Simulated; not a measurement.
Relaxing B$_{16}$P$_{16}$F

These are results of DFT PBE, scalar-relativistic, plane waves, PAW, not measurements. Settings: 420 eV cutoff, 2×2×2 k-mesh, shifted by half a step, Gaussian smearing of 0.01 eV, no spin polarisation.

What was changed: F interstitial, charge -1, atoms relaxed at the host's cell.

In a supercell of 33 atoms the defect feels its periodic images.

Spin polarisation was left out.

Command:

```bash
dft run input.yaml --threads 4 --pin off --max-ram 10240MiB --backend cpu --events-out ev --progress --plain --runs-dir out
```

Input:

```yaml
crystal:
  lattice:
    - [-4.5481927936, -4.5481927936, 4.5481927936]
    - [4.5481927936, 4.5481927936, 4.5481927936]
    - [-4.5481927936, 4.5481927936, -4.5481927936]
  atoms:
    - { symbol: B, position: [0.2535225955, 0.4978957282, 0.2605197962] }
    - { symbol: B, position: [0.4888878207, 0.4994414456, 0.0004488981] }
    - { symbol: B, position: [0.2495002609, 0.7560306583, -0.001686815] }
    - { symbol: B, position: [0.733542234, 0.4959486132, 0.7410112106] }
    - { symbol: B, position: [0.4984917494, 0.7492672684, 0.7498596952] }
    - { symbol: B, position: [0.2492638765, -0.0005308917, 0.751155473] }
    - { symbol: B, position: [-0.0003364754, 0.4994622845, 0.4937666138] }
    - { symbol: B, position: [0.7489372461, 0.7500756293, 0.5004969448] }
    - { symbol: B, position: [0.5063462538, 0.0061459462, 0.5071325782] }
    - { symbol: B, position: [0.248889828, 0.2500277782, 0.5004006567] }
    - { symbol: B, position: [0.0022533393, 0.7596541355, 0.2606358887] }
    - { symbol: B, position: [0.7490796779, -0.0001446181, 0.2510385133] }
    - { symbol: B, position: [0.4985584685, 0.2487632373, 0.2497445159] }
    - { symbol: B, position: [-0.0002709627, -0.0066758915, 0.0004486452] }
    - { symbol: B, position: [0.7396998929, 0.2399057427, -0.0008203103] }
    - { symbol: B, position: [-0.0025692157, 0.2466435517, 0.7471309782] }
    - { symbol: P, position: [-0.0024291648, 0.236449048, 0.0006583815] }
    - { symbol: P, position: [0.2503328061, 0.247995127, 0.749093737] }
    - { symbol: P, position: [-0.0019939696, 0.500684748, 0.7388195885] }
    - { symbol: P, position: [0.4963970514, 0.2483724622, 0.4975406802] }
    - { symbol: P, position: [0.2513416366, 0.4993808708, 0.5011177815] }
    - { symbol: P, position: [-0.0006955206, 0.7512808648, 0.5033557226] }
    - { symbol: P, position: [0.7474910442, 0.2476097318, 0.2509975908] }
    - { symbol: P, position: [0.5016895671, 0.4993508845, 0.251802333] }
    - { symbol: P, position: [0.2554345411, 0.75751851, 0.260465184] }
    - { symbol: P, position: [-0.0006626468, 0.0019252891, 0.2524816439] }
    - { symbol: P, position: [0.7506305128, 0.4988420787, 0.0005388453] }
    - { symbol: P, position: [0.5021362024, 0.7507626139, 0.0004491229] }
    - { symbol: P, position: [0.2514096622, 2.56996e-05, 0.0004477969] }
    - { symbol: P, position: [0.7473045112, 0.7498932331, 0.7484140753] }
    - { symbol: P, position: [0.4969430603, -0.0029377926, 0.7498992264] }
    - { symbol: P, position: [0.7506735087, -0.0012848357, 0.4997811055] }
    - { symbol: F, position: [-0.018774041, 0.5038706396, 0.0020962656] }
  host:
    lattice:
      - [0.0, 2.2740963968, 2.2740963968]
      - [2.2740963968, 0.0, 2.2740963968]
      - [2.2740963968, 2.2740963968, 0.0]
    atoms:
      - { symbol: B, position: [0.0, 0.0, 0.0] }
      - { symbol: P, position: [0.25, 0.25, 0.25] }
total_charge: -1
basis:
  ecutwfc: 420
  xc_grid: 2
kpoints:
  mp_grid: { grid: [2, 2, 2], shift: [0.5, 0.5, 0.5] }
hamiltonian:
  xc: pbe
scf:
  occupations: { method: gaussian, width: 0.01 }
output:
  forces: true
  stress: false
  eigenvalues: true
  charged_corrections:
    defect_position: [0.0, 0.5, 0.0]
    epsilon: [[9.2563, 0.0, 0.0], [0.0, 9.2563, 0.0], [0.0, 0.0, 9.2563]]
  write_density: true
  write_potential: true
  elf: true
  volumetric_format: npy
relax:
  adjacent_minimum: "off"
  f_tol: 0.025
  max_steps: 45
```

F is the free energy.

Steps:

```
step F − F(1) (eV) largest force component (eV/Å)
   1         0.0000                           1.329
   2        -0.1647                           1.033
   3        -0.3203                           0.200
   4        -0.3310                           0.005
   5        -0.3310                           0.005
```

Relaxed structure:

```yaml
crystal:
  lattice:
    - [-4.54819, -4.54819, 4.54819]
    - [4.54819, 4.54819, 4.54819]
    - [-4.54819, 4.54819, -4.54819]
  atoms:
    - { symbol: B, position: [0.25629, 0.49945, 0.25864] }
    - { symbol: B, position: [0.49263, 0.49945, 0.00059] }
    - { symbol: B, position: [0.25629, 0.75750, 0.00059] }
    - { symbol: B, position: [0.74013, 0.49945, 0.74250] }
    - { symbol: B, position: [0.49821, 0.74944, 0.75058] }
    - { symbol: B, position: [0.24822, 0.99944, 0.75059] }
    - { symbol: B, position: [0.99823, 0.49945, 0.49501] }
    - { symbol: B, position: [0.74822, 0.74945, 0.50058] }
    - { symbol: B, position: [0.50379, 0.00501, 0.50615] }
    - { symbol: B, position: [0.24822, 0.24945, 0.50059] }
    - { symbol: B, position: [0.99821, 0.75753, 0.25866] }
    - { symbol: B, position: [0.74822, 0.99945, 0.25059] }
    - { symbol: B, position: [0.49821, 0.24944, 0.25058] }
    - { symbol: B, position: [0.99823, 0.99387, 0.00059] }
    - { symbol: B, position: [0.74012, 0.24136, 0.00058] }
    - { symbol: B, position: [0.99823, 0.24138, 0.74251] }
    - { symbol: P, position: [0.99822, 0.24082, 0.00058] }
    - { symbol: P, position: [0.24801, 0.24766, 0.74879] }
    - { symbol: P, position: [0.99823, 0.49945, 0.74196] }
    - { symbol: P, position: [0.49664, 0.24966, 0.49900] }
    - { symbol: P, position: [0.25001, 0.49945, 0.50215] }
    - { symbol: P, position: [0.99822, 0.75124, 0.50216] }
    - { symbol: P, position: [0.74642, 0.24765, 0.25037] }
    - { symbol: P, position: [0.49980, 0.49944, 0.25237] }
    - { symbol: P, position: [0.25684, 0.75807, 0.25921] }
    - { symbol: P, position: [0.99822, 0.00103, 0.25239] }
    - { symbol: P, position: [0.73955, 0.49945, 0.00059] }
    - { symbol: P, position: [0.49980, 0.75124, 0.00058] }
    - { symbol: P, position: [0.25001, 0.00101, 0.00058] }
    - { symbol: P, position: [0.74643, 0.74923, 0.74879] }
    - { symbol: P, position: [0.49663, 0.99786, 0.75080] }
    - { symbol: P, position: [0.74844, 0.99787, 0.49901] }
    - { symbol: F, position: [0.99811, 0.49941, 0.00056] }
```

The run converged. Time: 29 s on 4 threads of Arm Neoverse V2, with other jobs on the host, peak memory 0.99 GiB.